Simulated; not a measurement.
TlF:

```
Tl F
1.0
    -1.90200    1.90200    3.06000
     1.90200   -1.90200    3.06000
     1.90200    1.90200   -3.06000
Tl F
1 1
Cartesian
  0.0000 0.0000 0.0000
  0.0000 0.0000 3.0600
```

Base run:

```yaml
Program: an electronic-structure code
Functional: PBE
Potentials_or_basis: all-electron LAPW, scalar-relativistic
Cutoff: 234 eV (chosen from the basis error)
Basis_error_allowed: 0.001 eV/atom
k_mesh: 10 × 10 × 10
Occupations: gaussian, width 0.1 eV
Spin: no spin polarisation
```

Its results: band gap on the k mesh 2.04 eV, direct; pressure 2.5 GPa.

Task: The run is repeated on the same cell with these changes: functional from PBE to RPBE; occupations from gaussian, width 0.1 eV to gaussian, width 0.02 eV. What comes out?

Result: Band gap on the k mesh 2.20 eV, direct; pressure 5.2 GPa.

Caveats: spin-orbit coupling is left out, which as a rule narrows the gap of such compounds by several tenths of an eV.

A k mesh can miss the band edges.

Wall-clock times with 2 atoms in the input: PBE single point, 21 s; RPBE single point, 22 s. They ran on one thread of Intel Xeon at 2.7 GHz. The times give a sense of scale, and aren't a controlled comparison. The hosts were shared with other jobs. The program was a development build.
